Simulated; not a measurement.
CaTiO3, a database entry at a rescaled volume

```yaml
crystal:
  lattice:
    - [5.31649, 0.00000, 0.00000]
    - [0.00000, 5.38067, 0.00000]
    - [0.00000, 0.00000, -3.78732]
  atoms:
    - { symbol: Ca, position: [0.00000, 0.50000, 0.00000] }
    - { symbol: Ca, position: [0.50000, 0.00000, 0.00000] }
    - { symbol: Ti, position: [0.00000, 0.00000, 0.50000] }
    - { symbol: Ti, position: [0.50000, 0.50000, 0.50000] }
    - { symbol: O, position: [0.00000, 0.00000, 0.00000] }
    - { symbol: O, position: [0.50000, 0.50000, 0.00000] }
    - { symbol: O, position: [0.25000, 0.25000, 0.50000] }
    - { symbol: O, position: [0.75000, 0.75000, 0.50000] }
    - { symbol: O, position: [0.25000, 0.75000, 0.50000] }
    - { symbol: O, position: [0.75000, 0.25000, 0.50000] }
```

The numbers come from plane-wave PAW DFT: r2SCAN, collinear spin, 500 eV, 4×4×5 Γ-centred k points, tetrahedron occupations. Nothing was relaxed.

The state carries no moments; the state need not be the lowest.

Contacts: Ti–O at 1.89 Å: least valence density 0.82 e/Å³ and ELF 0.21 there. Ca–O at 2.66 Å: least valence density 0.14 e/Å³ and ELF 0.05 there, a closed-shell (ionic or weak) contact. These are pseudo-fields; inside the PAW spheres they differ from the all-electron ones.
Formation energy: -3.36 eV an atom against the elements' usual phases (free molecules for gases, crystals otherwise, with no correction for O₂ or N₂), so it is bound against them; other compounds may still compete. Relaxing would lower it.
Electronic structure: The gap on the k mesh is 2.42 eV; the mesh may miss the band edges, so the true gap of this level can be smaller.
Band edges: Within 0.7 eV of the edges, the states project mainly on O p (97 %) below the gap and on Ti d (91 %) above it.
Stress: The pressure is 11.8 GPa (compression positive), so with the atoms held at these fractions the cell would first expand. The principal stresses 10.5, 11.5, 13.3 GPa differ, so its shape would change too.

Origin: a database entry at a rescaled volume. Caveats: empty levels are not fully converged; the input typed no starting moments; an odd or shifted mesh can miss the band edges, so this level's true gap may be smaller; atoms or cell far from equilibrium; forces and stress under tetrahedra may miss the slope of the energy.

The run behind this (10 atoms in its input) needed 2 min of wall time on 2 threads (processor not recorded). Command: `dft run input.yaml --threads 2 --pin off --max-ram 5120MiB --backend cpu --events-out ev --progress --plain --runs-dir out`. The program was a development build.
